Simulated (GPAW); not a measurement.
Crystal: PtSe2 (Sudovikovite).

```
CELL_PARAMETERS angstrom
3.72400 0.00000 0.00000
-1.86200 3.22508 0.00000
0.00000 0.00000 5.06200
ATOMIC_POSITIONS crystal
Pt 0.00000 0.00000 0.00000
Se 0.66667 0.33333 0.75000
Se 0.33333 0.66667 0.25000
```

| Quantity | Value |
| --- | --- |
| Program | GPAW 26.7.0 |
| Task | relaxation of cell and atoms |
| Functional | PBE |
| Dispersion | D4 |
| Potentials or basis | GPAW PAW data sets (gpaw-data 1.2.1) |
| Cutoff | 600 eV |
| Basis | pw |
| k mesh | 6 × 6 × 4 |
| Occupations | fermi-dirac, width 0.05 eV |
| Spin | no spin polarisation |

At the start: pressure 3.7 GPa; volume 20.27 Å³/atom.

Where does the relaxation end?

Over 13 steps the energy falls by 18.9 meV/atom and the volume is 19.84 Å³/atom (-2.1 %); space group P-3m1 (No. 164, to 0.05 Å).

The path:
```
step  energy change (eV)  largest force (eV/Å)  pressure (GPa)  volume (Å³)
   1              0.0000                0.6475            3.69        60.80
   2             -0.0181                0.4558            2.14        61.20
   3             -0.0335                0.1051           -0.61        61.92
   4             -0.0345                0.0708           -0.83        61.91
   5             -0.0404                0.0726           -1.49        61.55
   6             -0.0463                0.1850           -1.52        60.79
   7             -0.0508                0.1938           -0.79        59.97
   8             -0.0533                0.0972            0.16        59.50
   9             -0.0540                0.0368            0.47        59.45
  10             -0.0547                0.0068            0.60        59.43
  11             -0.0559                0.0457            0.53        59.45
  12             -0.0564                0.0333            0.24        59.50
  13             -0.0566                0.0086            0.04        59.53
```

Final structure:
```xyz
3
Lattice="3.7694 0.0000 0.0000 -1.8847 3.2644 0.0000 0.0000 0.0000 4.8381" Properties=species:S:1:pos:R:3 pbc="T T T"
Pt    0.0000    0.0000    0.0000
Se    1.8847    1.0881    3.5528
Se    0.0000    2.1763    1.2853
```

Caveat: the real-space grid changes only in steps as the cell moves; pairwise dispersion overbinds metals, which lowers pressure and volume.

Cost: the PBE+D4 cell relaxation behind this (3 atoms in its input) needed 8.2 min (wall time) on one thread of Arm Neoverse V1. The host was shared with other jobs, which can slow a run.
